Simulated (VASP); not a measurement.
# ZrH (Pmmm) in VASP: further runs

The runs below take ZrH through relaxation of cell and atoms, single point, with PBE.

Everything below comes from runs of VASP 6.6.1. Logs are shortened: lines on timing, memory, paths and dates and some standing lists are left out, and cuts for length are marked.

**1. The structure**

It takes space group Pmmm (No. 47, orthorhombic). Conventional cell: a = 2.411 Å, b = 3.169 Å, c = 3.638 Å, α = 90.00°, β = 90.00°, γ = 90.00°. Zr (site symmetry mmm) has 2 H at 1.82 Å as nearest neighbours. H (site symmetry mmm) has 2 Zr at 1.82 Å as nearest neighbours.

The cell was built by a generator and needn't be a form met in nature.

**2. Relaxation of cell and atoms, PBE**

Input file INCAR:

```
SYSTEM = ZrH
  PREC = Normal
  ENCUT = 520
  EDIFF = 1E-4
  ISMEAR = 0
  SIGMA = 0.15
  LREAL = .False.
  LASPH = .True.
  NELM = 60
  ALGO = Fast
  ISIF = 3
  LWAVE = .False.
  LCHARG = .False.
  GGA = PE
  IBRION = 2
  NSW = 24
  EDIFFG = -0.08
```

Input file KPOINTS:

```
Automatic mesh
0
Gamma
  8 7 6
  0 0 0
```

Input file POSCAR:

```
ZrH
1.0
    2.4106751100      0.0000000000      0.0000000000
    0.0000000000      3.1692390100      0.0000000000
    0.0000000000      0.0000000000      3.6377892000
Zr H
1 1
Direct
    0.5000000000      0.0000000000      0.0000000000
    0.5000000000      0.0000000000      0.5000000000
```

Potentials or basis: VASP PAW PBE potentials, release 64 (Zr_sv, H).

Launch:

```console
cat potpaw_PBE.64/Zr_sv/POTCAR potpaw_PBE.64/H/POTCAR > POTCAR
mpirun -np 1 vasp_std > vasp.out
```

OUTCAR:

```text
SYSTEM = ZrH
   PREC = Normal
   ENCUT = 520
   EDIFF = 1E-4
   ISMEAR = 0
   LREAL = .False.
   LASPH = .True.
   NELM = 60
   ISIF = 3
   GGA = PE
   IBRION = 2
   NSW = 24
   EDIFFG = -0.08

 ion  position               nearest neighbor table
   1  0.500  0.000  0.000-   2 1.82   2 1.82
   2  0.500  0.000  0.500-   1 1.82   1 1.82

  LATTYP: Found a simple orthorhombic cell.
 ALAT       =     2.4106751100
 B/A-ratio  =     1.3146686573
 C/A-ratio  =     1.5090333761

  Lattice vectors:

 A1 = (   2.4106751100,   0.0000000000,   0.0000000000)
 A2 = (   0.0000000000,   3.1692390100,   0.0000000000)
 A3 = (   0.0000000000,   0.0000000000,   3.6377892000)

Analysis of symmetry for initial positions (statically):
=====================================================================
 Subroutine PRICEL returns:
 Original cell was already a primitive cell.

 Routine SETGRP: Setting up the symmetry group for a
 simple orthorhombic supercell.

 Subroutine GETGRP returns: Found  8 space group operations
 (whereof  8 operations were pure point group operations)
 out of a pool of  8 trial point group operations.

The static configuration has the point symmetry D_2h.

Analysis of symmetry for dynamics (positions and initial velocities):
=====================================================================
 Subroutine PRICEL returns:
 Original cell was already a primitive cell.

 Routine SETGRP: Setting up the symmetry group for a
 simple orthorhombic supercell.

 Subroutine GETGRP returns: Found  8 space group operations
 (whereof  8 operations were pure point group operations)
 out of a pool of  8 trial point group operations.

The dynamic configuration has the point symmetry D_2h.

 Subroutine INISYM returns: Found  8 space group operations
 (whereof  8 operations are pure point group operations),
 and found     1 'primitive' translations

----------------------------------------------------------------------------------------

                                     Primitive cell

  volume of cell :      27.7927

  direct lattice vectors                    reciprocal lattice vectors
     2.410675110  0.000000000  0.000000000     0.414821556  0.000000000  0.000000000
     0.000000000  3.169239010  0.000000000     0.000000000  0.315533160  0.000000000
     0.000000000  0.000000000  3.637789200     0.000000000  0.000000000  0.274892234

  length of vectors
     2.410675110  3.169239010  3.637789200     0.414821556  0.315533160  0.274892234

  position of ions in fractional coordinates (direct lattice)
     0.500000000  0.000000000  0.000000000
     0.500000000  0.000000000  0.500000000
[... 69 lines left out ...]
   ISTART =      0    job   : 0-new  1-cont  2-samecut
   ICHARG =      2    charge: 1-file 2-atom 10-const
   ISPIN  =      1    spin polarized calculation?
   LNONCOLLINEAR =      F non collinear calculations
   LSORBIT =      F    spin-orbit coupling
   LASPH  =      T    aspherical Exc in radial PAW
   ENCUT  =  520.0 eV  38.22 Ry    6.18 a.u.   4.48  5.89  6.76*2*pi/ulx,y,z
   NELM   =     60;   NELMIN=  2; NELMDL= -5     # of ELM steps
   EDIFF  = 0.1E-03   stopping-criterion for ELM
   LREAL  =      F    real-space projection
   EDIFFG = -.8E-01   stopping-criterion for IOM
   NSW    =     24    number of steps for IOM
   IBRION =      2    ionic relax: 0-MD 1-quasi-New 2-CG
   NFREE  =      1    steps in history (QN), initial steepest desc. (CG)
   ISIF   =      3    stress and relaxation
   ISYM   =      2    0-nonsym 1-usesym 2-fastsym
   POTIM  = 0.5000    time-step for ionic-motion
   TEBEG  =    0.0;   TEEND  =   0.0 temperature during run
   PSTRESS=    0.0 pullay stress
   NELECT =      13.0000    total number of electrons
   NUPDOWN=      -1.0000    fix difference up-down
   EMIN   =  10.00;   EMAX   =-10.00  energy-range for DOS
   EFERMI =   0.00;   METHOD = LEGACY
   ISMEAR =     0;   SIGMA  =   0.15  broadening in eV -4-tet -1-fermi 0-gaus
   EFERMI_NEDOS =   21; number of points for ismear=-14 and -15
   IALGO  =     68    algorithm
   IMIX   =      4    mixing-type and parameters
     AMIX     =   0.40;   BMIX     =  1.00
     AMIX_MAG =   1.60;   BMIX_MAG =  1.00
  volume/ion in A,a.u.               =      13.90        93.78
  Fermi-wavevector in a.u.,A,eV,Ry     =   1.270805  2.401473 21.972662  1.614945
  Thomas-Fermi vector in A             =   2.403772
   LORBIT       =      0    0 simple, 1 ext, 2 COOP (PROOUT), +10 PAW based schemes
   GGA     = PE    functional components
   LHFCALC =     F    Hartree Fock is set to
   AEXX    =    0.0000 exact exchange contribution
   IVDW    =     0    specifies the selected vdW correction
   LEPSILON=     F    determine dielectric tensor
   LRPA    =     F    only Hartree local field effects (RPA)
 conjugate gradient relaxation of ions
 non-spin polarized calculation
 RMM-DIIS sequential band-by-band and
 Gauss-broadening in eV      SIGMA  =   0.15
  energy-cutoff  :      520.00
  volume of cell :       27.79
 maximum number of plane-waves:       766
   NGX =  9   NGY = 11   NGZ = 13

--------------------------------------- Ionic step        1  -------------------------------------------

 number of electron      13.0000001 magnetization

 Free energy of the ion-electron system (eV)
  ---------------------------------------------------
  ext. energy  EPLUGINS =         0.00000000
  ---------------------------------------------------
  free energy    TOTEN  =       -10.06669180 eV

  energy without entropy =      -10.04310359  energy(sigma->0) =      -10.05489770

 E-fermi :   6.6305     XC(G=0): -10.4233

 val. band max:        6.6284266669   @ k =   0.1250   0.2857   0.1667
 cond. band min:       6.6574767243   @ k =   0.3750   0.1429   0.5000
 fundamental gap:      0.0290500574
 Fermi energy:         6.6304999408

 k-point     1 :       0.0000    0.0000    0.0000
  band No.  band energies     occupation
      1     -41.8313      2.00000
      2     -19.7264      2.00000
      3     -19.4897      2.00000
      4     -17.3829      2.00000
      5      -0.4145      2.00000
      6       3.9661      2.00000
      7       4.9451      2.00000
      8      10.2283      0.00000
      9      14.1423      0.00000
     10      14.5932      0.00000
[... 586 lines left out ...]
--------------------------------------- Ionic step        9  -------------------------------------------

 number of electron      13.0000007 magnetization

 Free energy of the ion-electron system (eV)
  ---------------------------------------------------
  ext. energy  EPLUGINS =         0.00000000
  ---------------------------------------------------
  free energy    TOTEN  =       -10.86081972 eV

  energy without entropy =      -10.84677631  energy(sigma->0) =      -10.85379802

 E-fermi :   5.2767     XC(G=0):  -9.6590

 val. band max:        5.2427872598   @ k =   0.3750   0.4286   0.3333
 cond. band min:       5.2862726041   @ k =   0.0000   0.2857   0.3333
 fundamental gap:      0.0434853443
 Fermi energy:         5.2766767096

 k-point     1 :       0.0000    0.0000    0.0000
  band No.  band energies     occupation
      1     -43.5946      2.00000
      2     -21.6096      2.00000
      3     -21.1215      2.00000
      4     -21.0670      2.00000
      5      -1.2274      2.00000
      6       2.4712      2.00000
      7       3.9588      2.00000
      8       9.1877      0.00000
      9       9.3094      0.00000
     10      10.4917      0.00000
[... 328 lines left out ...]
  FREE ENERGIE OF THE ION-ELECTRON SYSTEM (eV)
  ---------------------------------------------------
  free  energy   TOTEN  =       -10.8608197200 eV

  energy  without entropy=      -10.8467763118  energy(sigma->0) =      -10.85379802

 reached required accuracy - stopping structural energy minimisation
```

It took 50 s on 1 thread of Intel Xeon Platinum 8375C at 2.90GHz (Ice Lake), shared host; peak memory 0.14 GiB.

What came out:

```yaml
Free_energy: -10.8608 eV
Relaxed_volume: 16.89 Å³/atom
Relaxed_cell: a = 2.948 Å, b = 2.983 Å, c = 3.842 Å, α = 90.00°, β = 90.00°, γ = 90.00°
Space_group_after_relaxing_to_0.05_Å: P4/mmm (No. 123)
Energy_gained_by_relaxing: 397.1 meV/atom
Ionic_steps: 9
Pressure_after_relaxing: 0.4 GPa
Band_gap_on_the_k_mesh: none (metal or under the smearing width)
```

Step by step:
```csv
step,energy change (eV),largest force (eV/Å),pressure (GPa),volume (Å³)
1,0.0000,0.0000,22.79,27.79
2,-0.7328,0.0000,-3.43,36.26
3,-0.7379,0.0000,-2.63,35.47
4,-0.7782,0.0000,-0.39,34.41
5,-0.7805,0.0000,0.42,33.98
6,-0.7928,0.0000,0.27,33.82
7,-0.7931,0.0000,0.36,33.68
8,-0.7943,0.0000,0.41,33.73
9,-0.7941,0.0000,0.36,33.78
```

Final structure:
```
Zr H
1.0
     2.94764    0.00000    0.00000
     0.00000    2.98292    0.00000
     0.00000    0.00000    3.84176
Zr H
1 1
Direct
  0.50000 0.00000 0.00000
  0.50000 0.00000 0.50000
```

Levels at points of the mesh, in eV from the Fermi level:
| k point | band 5 | band 6 | band 7 | band 8 | band 9 | band 10 |
| --- | --- | --- | --- | --- | --- | --- |
| (0.00, 0.00, 0.00) | -6.50 | -2.81 | -1.32 | 3.91 | 4.03 | 5.22 |
| (0.50, 0.00, 0.00) | -4.96 | -0.94 | 0.28 | 0.78 | 2.45 | 4.32 |
| (0.00, 0.00, 0.50) | -3.91 | -2.85 | -1.19 | 2.67 | 3.20 | 3.35 |
| (0.50, 0.00, 0.50) | -2.11 | -1.76 | -0.77 | 2.55 | 3.36 | 3.76 |

Caveat: the volume moved by over 15 % at a fixed basis, so the end points are rough; the relaxation stopped at a loose force limit of 0.08 eV/Å, so its end isn't a converged minimum.

(Part 1 of 2 ends here.)
